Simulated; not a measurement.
The system is IrO2.

```xyz
12
Lattice="4.9034 0.0000 0.0000 0.0000 4.9034 0.0000 0.0000 0.0000 4.9034" Properties=species:S:1:pos:R:3 pbc="T T T"
Ir    0.0000    0.0000    0.0000
Ir    0.0000    2.4517    2.4517
Ir    2.4517    0.0000    2.4517
Ir    2.4517    2.4517    0.0000
O     1.7155    1.7155    1.7155
O     3.1879    4.1672    0.7362
O     0.7362    3.1879    4.1672
O     4.1672    0.7362    3.1879
O     3.1879    3.1879    3.1879
O     1.7155    0.7362    4.1672
O     4.1672    1.7155    0.7362
O     0.7362    4.1672    1.7155
```

Measurements of this composition are mostly on another form, of space group No. 136.

```yaml
Program: an electronic-structure code
Task: relaxation of cell and atoms
Functional: RPBE
Potentials_or_basis: built-in PAW
Cutoff: "420 eV (not typed: the program's choice for these potentials)"
k_mesh: 6 × 6 × 6
Occupations: fermi-dirac, width 0.05 eV
Spin: no spin polarisation
```

At the start: volume 9.82 Å³/atom.

Problem. Where does the relaxation end?

Solution. It ends after 6 steps and the volume is 10.12 Å³/atom (+3.0 %); space group Pa-3 (No. 205, to 0.05 Å).

Step by step:
```csv
step,energy change (eV),largest force (eV/Å),volume (Å³)
1,0.0000,0.0216,117.89
2,-0.0752,0.0220,121.33
3,-0.0754,0.0015,121.35
4,-0.0948,0.0015,121.35
5,-0.0944,0.0001,121.47
6,-0.0949,0.0000,121.47
```

Final structure:
```
Ir O
1.0
     4.95244    0.00000    0.00000
     0.00000    4.95244    0.00000
     0.00000    0.00000    4.95244
Ir O
4 8
Direct
  0.00000 0.00000 0.00000
  0.00000 0.50000 0.50000
  0.50000 0.00000 0.50000
  0.50000 0.50000 0.00000
  0.34829 0.34829 0.34829
  0.65171 0.84829 0.15171
  0.15171 0.65171 0.84829
  0.84829 0.15171 0.65171
  0.65171 0.65171 0.65171
  0.34829 0.15171 0.84829
  0.84829 0.34829 0.15171
  0.15171 0.84829 0.34829
```

Caveat: the plane-wave basis is chosen anew once the cell has moved, so the energies of steps on either side of that aren't comparable; the pressure holds a Pulay correction of +0.8 GPa for the finite cutoff; the PAW data sets come from PBE, with cores solved anew for the run's functional, which leaves a small shift of forces and pressure.

Run time: a run of the RPBE cell relaxation behind this (12 atoms in its input) took 21 s (wall time) on 4 threads of AMD EPYC 7R43 (Zen 3), with a peak memory of 0.65 GiB. The command was `dft run input.yaml --threads 4 --pin off --max-ram 11264MiB --backend cpu --events-out ev --progress --plain --runs-dir out`. The host was shared, and the program was a development build.
